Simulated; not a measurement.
Starting structure of a cell relaxation (symmetry kept):

```yaml
crystal:
  lattice:
    - [5.53333, 0.00000, 0.00000]
    - [0.00000, 5.53333, 0.00000]
    - [0.00000, 0.00000, 5.53333]
  atoms:
    - { symbol: Cs, position: [0.00000, 0.00000, 0.00000] }
    - { symbol: Ge, position: [0.50000, 0.50000, 0.50000] }
    - { symbol: Br, position: [0.50000, 0.50000, 0.00000] }
    - { symbol: Br, position: [0.50000, 0.00000, 0.50000] }
    - { symbol: Br, position: [0.00000, 0.50000, 0.50000] }
```

Level of theory: DFT PBE, scalar-relativistic, plane waves, PAW.

Plane waves to 420 eV, a k mesh through Γ of 6×6×6 on the computed 5-atom cell and Gaussian smearing (0.02 eV); no spin polarisation.

What does it relax to?

The volume rises by 1.38 Å³/atom to 35.27 Å³/atom, and the energy falls by 4.3 meV/atom. Final structure:
```xyz
5
Lattice="5.6076 0.0000 0.0000 0.0000 5.6076 0.0000 0.0000 0.0000 5.6076" Properties=species:S:1:pos:R:3 pbc="T T T"
Cs    0.0000    0.0000    0.0000
Ge    2.8038    2.8038    2.8038
Br    2.8038    2.8038    0.0000
Br    2.8038    0.0000    2.8038
Br    0.0000    2.8038    2.8038
```

Course of the relaxation (steps run on the plane waves of an earlier cell, and the basis is chosen afresh near the end, so energy and pressure can step there; trial steps that raised the energy were taken back; energies are free energies):

```
step E − E_final (meV/atom) P (GPa) V (Å³/atom)
   1                     4.3     1.02        33.88
   2                     0.6     0.36        34.76
   3                     0.1     0.02        35.27
   4                     0.0     0.02        35.27
```

Symmetry holds off the tilts and polar distortions that many cubic perovskites undergo.

A run of the PBE cell relaxation behind this (5 atoms in its input) took 31 s of wall time on one thread of Arm Neoverse V2, with a peak memory of 0.45 GiB. Launch command: `dft run input.yaml --threads 1 --pin off --max-ram 2560MiB --backend cpu --events-out ev --progress --plain --runs-dir out`. The host was shared, and the program was a development build.
